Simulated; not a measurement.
## LiO: the effect of functional

LiO:

```
O Li
1.0
     2.65368    0.00000    0.00000
     0.00000    2.65368    0.00000
     0.00000    0.00000    2.11757
O Li
1 1
Direct
  0.50000 0.50000 0.50000
  0.00000 0.00000 0.00000
```

The cell comes from a database or a generator and needn't be the stable form of this composition.

The cell isn't the ideal one: volume scaled by 0.98.

Alike in all runs:

```yaml
Program: an electronic-structure code
Task: single point
Potentials_or_basis: all-electron LAPW, scalar-relativistic
Basis_error_allowed: 0.001 eV/atom
k_mesh: 10 × 10 × 12
Occupations: fermi-dirac, width 0.05 eV
Spin: no spin polarisation
```

```csv
functional,cutoff,pressure (GPa)
LDA,303 eV (chosen from the basis error),?
PBEsol,304 eV (chosen from the basis error),-4.0
r2SCAN,304 eV (chosen from the basis error),-4.0
```

Problem. What does the run with functional LDA give?

Solution. Pressure -9.3 GPa.

Caveats: an odd number of electrons without spin polarisation forces a metal; a magnetic or distorted state may lie lower.

The runs don't all hold the same shells in valence.

Wall time of the runs with 2 atoms in the input: LDA single point, 54 s; PBEsol single point, 54 s; r2SCAN single point, 60 s. They ran on one thread of Intel Xeon at 2.5 GHz (Skylake/Cascade Lake). This isn't a like-for-like benchmark. The hosts were shared, and the program was a development build.
